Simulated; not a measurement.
Calculated 17O NMR of the central transition for PH6NO3

Cell: a Materials Project structure (computed, not necessarily an observed phase), atoms as given.

Space group P2_1/c (No. 14); a = 6.3121, b = 8.2897, c = 8.9531 Å, β = 119.00°.

| site | Wyckoff | site symmetry | x | y | z |
| --- | --- | --- | --- | --- | --- |
| H1 | 4e | 1 | 0.8702 | 0.4551 | 0.6144 |
| H5 | 4e | 1 | 0.8315 | 0.7777 | 0.4618 |
| H9 | 4e | 1 | 0.3592 | 0.7696 | 0.6807 |
| H13 | 4e | 1 | 0.3491 | 0.8525 | 0.5014 |
| H17 | 4e | 1 | 0.2903 | 0.9659 | 0.6353 |
| H21 | 4e | 1 | 0.5759 | 0.9036 | 0.6952 |
| P | 4e | 1 | 0.9417 | 0.6094 | 0.6895 |
| N | 4e | 1 | 0.3961 | 0.8720 | 0.6284 |
| O33 | 4e | 1 | 0.7744 | 0.7316 | 0.5416 |
| O37 | 4e | 1 | 0.8633 | 0.6212 | 0.8256 |
| O41 | 4e | 1 | 0.2111 | 0.6300 | 0.7511 |

One atom of each set is listed.

The numbers come from a DFT calculation (r2SCAN, plane waves and PAW, scalar-relativistic, 500 eV cutoff, Γ-centred 4×3×3 k-points, Fermi–Dirac smearing 0.02 eV).

17O has I = 5/2 and Q = -25.58 mb (Pyykkö 2018); at 21.1 T its Larmor frequency is ν₀ = 121.8 MHz. Only the quadrupole interaction is simulated: positions count from each site's isotropic chemical shift, and J coupling is left out, as are shift anisotropy and dipolar coupling, which fast spinning averages.

Task: Simulate the second-order pattern (fast magic-angle spinning, Gaussian broadening 0.06 kHz) of site O41 (1 P at 1.52 Å; also 2 H at 1.78–1.98 Å).

Result: The calculation gives C_Q = -4.69 MHz and η = 0.07, so ν_Q = 0.703 MHz and the centre of gravity lies at -8.90 ppm (-1.08 kHz).

(offset (kHz), height): (-2.820, 0), (-2.735, 1), (-2.650, 5), (-2.565, 5), (-2.481, 5), (-2.396, 5), (-2.311, 5), (-2.227, 6), (-2.142, 6), (-2.057, 6), (-1.972, 6), (-1.888, 6), (-1.803, 8), (-1.718, 50), (-1.633, 80), (-1.549, 53), (-1.464, 44), (-1.379, 40), (-1.294, 38), (-1.210, 37), (-1.125, 36), (-1.040, 36), (-0.955, 37), (-0.871, 39), (-0.786, 41), (-0.701, 45), (-0.616, 51), (-0.532, 66), (-0.447, 100), (-0.362, 61), (-0.277, 3), (-0.193, 0)

At O41 V_zz points along its bond to P (within 2°).

The largest force is 0.7 eV/Å, so the atoms aren't at the calculated equilibrium and relaxing them would move these values.

The run behind this (44 atoms in its input) took 2.4 min (wall time) on one thread of Arm Neoverse V2. The command was `dft run input.yaml --threads 1 --pin off --max-ram 2560MiB --backend cpu --events-out ev --progress --plain --runs-dir out`. The host was shared, so the time is rough. The program was a development build.
